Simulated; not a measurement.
# ZrS: further runs on the relaxed cell

The task here is to estimate one member of a computed series from the others.

The COD entry's cell or inner coordinates are ideal or old and differ from later refinements, so a difference from it is no clean test against experiment.

Method: DFT PBEsol, scalar-relativistic, plane waves, PAW.

1 further run of the same task is left out (set aside as unsound or not needed).

**The starting structure**

The structure is cubic, space group Fm-3m (No. 225). The conventional cell has a = 5.166 Å, b = 5.166 Å, c = 5.166 Å, α = 90.00°, β = 90.00°, γ = 90.00°. Zr (site symmetry m-3m) has 6 S at 2.58 Å as nearest neighbours. Around S (site symmetry m-3m) lie 6 Zr at 2.58 Å.

Structure file:

```
Zr S
1.0
     0.00000    2.58308    2.58308
     2.58308    0.00000    2.58308
     2.58308    2.58308    0.00000
Zr S
1 1
Direct
  0.00000 0.00000 0.00000
  0.50000 0.50000 0.50000
```

This cell was relaxed beforehand with the same method: volume 17.23 Å³/atom, gap on the mesh none (metal).

The first run:

File input.yaml:

```yaml
crystal:
  lattice:
    - [0.0, 2.5830753501, 2.5830753501]
    - [2.5830753501, 0.0, 2.5830753501]
    - [2.5830753501, 2.5830753501, 0.0]
  atoms:
    - { symbol: Zr, position: [0.0, 0.0, 0.0] }
    - { symbol: S, position: [0.5, 0.5, 0.5] }
basis:
  ecutwfc: 420
kpoints:
  mp_grid: { grid: [14, 14, 14] }
  band_path:
    path:
      - [[0.0, 0.0, 0.0], [0.5, 0.0, 0.5], [0.625, 0.25, 0.625]]
      - [[0.375, 0.375, 0.75], [0.0, 0.0, 0.0], [0.5, 0.5, 0.5], [0.5, 0.25, 0.75], [0.5, 0.0, 0.5]]
    npoints: 14
hamiltonian:
  xc: pbesol
scf:
  occupations: { method: gaussian, width: 0.1 }
  n_extra_bands: 6
output:
  forces: true
  stress: true
  eigenvalues: true
  populations: true
  dos: { projected: true, de: 0.02, nscf_kmesh: { grid: [21, 21, 21] } }
  bader: true
```

The run is started by

```bash
$ dft run input.yaml --threads 1 --pin off --max-ram 2560MiB --backend cpu --events-out ev --progress --plain --runs-dir out
```

Steps of the session up to this table: Static run: bands, density of states and charges; Back to the database's cell; The cell scaled to 0.97 of its volume; The cell scaled to 1.03 of its volume; The cell scaled to 0.94 of its volume; Volume × 1.06; The cell scaled to 0.91 of its volume; Volume × 1.10; Point at V/V0 = 0.88.

One table of the session follows, with a row left open; its other results are not shown here.

It belongs to the step «Equation of state». 

```
volume (Å³/atom)  energy above the lowest point (meV/atom)  pressure (GPa)
          15.167                                     144.0           25.08
          15.684                                         ?               ?
          16.201                                      31.9           10.50
          16.718                                       7.5            4.82
          17.235                                       0.0           -0.01
          17.752                                       6.9           -4.11
          18.269                                      26.0           -7.59
          18.958                                      67.3          -11.41
```

Q: Estimate the row for volume (Å³/atom) = 15.684 from the others.

Worked estimate for «energy above the lowest point (meV/atom)». A straight line through the neighbours (15.167, 144.0) and (16.201, 31.9) gives 144.0 + (31.9 − 144.0) × (15.684 − 15.167) / (16.201 − 15.167) = 88.0; a parabola fitted to 3 rows on both sides gives 77.4.

The run gave: energy above the lowest point (meV/atom): 76.2; pressure (GPa): 17.19. In «energy above the lowest point (meV/atom)» the line misses by +11.8 and the parabola by +1.2.

Wall time of the runs with 2 atoms in the input, where recorded: PBEsol single point (9 runs), 4.7 to 29 s each on one thread of Intel Xeon Platinum 8259CL (Skylake/Cascade Lake); PBEsol cell relaxation, 8.6 s on one thread of Intel Xeon 6975P-C (Granite Rapids). Each time covers all that its run computed. The hosts were shared with other jobs. The program was a development build.
